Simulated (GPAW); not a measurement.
Crystal: MgTe.

```xyz
2
Lattice="0.0000 3.2320 3.2320 3.2320 0.0000 3.2320 3.2320 3.2320 0.0000" Properties=species:S:1:pos:R:3 pbc="T T T"
Te    1.6160    1.6160    1.6160
Mg    0.0000    0.0000    0.0000
```

The cell comes from a database or a generator and needn't be the stable form of this composition.

* Program: GPAW 26.7.0
* Task: relaxation of cell and atoms
* Functional: RPBE
* Dispersion: D3(BJ)
* Potentials or basis: the program's PAW data sets (release 1.2.1) made for this functional
* Cutoff: 800 eV
* Basis: pw
* k mesh: 7 × 7 × 7
* Occupations: fermi-dirac, width 0.05 eV
* Spin: no spin polarisation

At the start: pressure -5.3 GPa; volume 33.76 Å³/atom.

Question: Where does the relaxation end?

Answer: Over 4 steps the energy falls by 82.2 meV/atom and the volume is 29.36 Å³/atom (-13.0 %); space group F-43m (No. 216, to 0.05 Å).

Step by step:
```csv
step,energy change (eV),largest force (eV/Å),pressure (GPa),volume (Å³)
1,0.0000,0.0000,-5.26,67.52
2,-0.0487,0.0000,-4.58,65.94
3,-0.1615,0.0000,0.92,57.53
4,-0.1644,0.0000,-0.10,58.71
```

Final structure:
```cif
data_structure
_symmetry_space_group_name_H-M 'P 1'
_symmetry_Int_Tables_number 1
_cell_length_a 4.3626
_cell_length_b 4.3626
_cell_length_c 4.3626
_cell_angle_alpha 60.000
_cell_angle_beta 60.000
_cell_angle_gamma 60.000
_cell_volume 58.71
loop_
_atom_site_label
_atom_site_type_symbol
_atom_site_fract_x
_atom_site_fract_y
_atom_site_fract_z
_atom_site_occupancy
Te1 Te 0.25000 0.25000 0.25000 1
Mg1 Mg 0.00000 0.00000 0.00000 1
```

Caveat: the real-space grid changes only in steps as the cell moves.

The RPBE+D3(BJ) cell relaxation behind this (2 atoms in its input) took 81 s of wall time on one thread of Arm Neoverse V1. The host was shared with other jobs.
